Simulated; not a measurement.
**LiBi: strain and displacement**

```xyz
2
Lattice="3.3206 0.0000 0.0000 0.0000 3.3206 0.0000 0.0000 0.0000 4.3198" Properties=species:S:1:pos:R:3 pbc="T T T"
Li    1.6603    1.6603    2.1599
Bi    0.0000    0.0000    0.0000
```

Atom numbers follow the list: Li1, Bi2.

The conventional cell has a = 3.321 Å, b = 3.321 Å, c = 4.320 Å, α = 90.00°, β = 90.00°, γ = 90.00°. Li (atom 1) is surrounded by 8 Bi at 3.19 Å and 4 Li at 3.32 Å. Bi (atom 2) has 8 Li at 3.19 Å and 4 Bi at 3.32 Å as nearest neighbours.

Structure from Materials Project entry mp-22902 (possibly hypothetical), not relaxed further.

Spin–orbit coupling is left out, though it moves levels of the heavy atoms by tenths of an eV or more.

The calculation used DFT, r2SCAN, all-electron PAW with datasets made for the crystal, scalar-relativistic.

Sampling and basis: a Γ-centred 10×10×8 k mesh, Fermi–Dirac smearing of 0.03 eV, cutoff 260 eV (chosen by the program for this cell), no spin polarisation.

The unchanged cell is at 0.22 GPa.

In a metal, stresses and small energies carry noise from the k mesh.

x, y and z are the Cartesian axes of the cell as listed; fractional coordinates follow a strain, and an engineering shear is twice the off-diagonal strain component.

(1) With this change (equal xy, yz and zx engineering shear strains of +1 %), what becomes of the energy and stress?

With xy engineering shear strain of -1 %: energy change under 1 meV/atom; stress change (xx, yy, zz, yz, xz, xy) 0.00, 0.00, 0.00, 0.00, 0.00, 0.00 GPa, compression positive.

(2) With this change (atom 2 (Bi) moved by (0.0462, 0.0462, 0.0462) Å), what becomes of the energy and stress and forces?

(3) What force constant does this one finite step give for Bi2 along its displacement (all its periodic images move with it)?

## Answers

(1) Energy change under 1 meV/atom; stress change (xx, yy, zz, yz, xz, xy) 0.01, 0.01, 0.01, -0.07, -0.07, 0.00 GPa, compression positive.

(2) Energy change +1 meV/atom; stress change (xx, yy, zz, yz, xz, xy) 0.02, 0.02, 0.05, 0.03, 0.03, 0.02 GPa, compression positive; change of the force on Bi2 (-0.029, -0.029, -0.066) eV/Å.

(3) k = −ΔF·u/|u|² = 0.89 eV/Å², so the force pulls the atom back.

Timing: 4 timed runs behind this (inputs of 2 atoms) took 18 to 40 s of wall time each, on one thread (processor not recorded). The program was a development build.
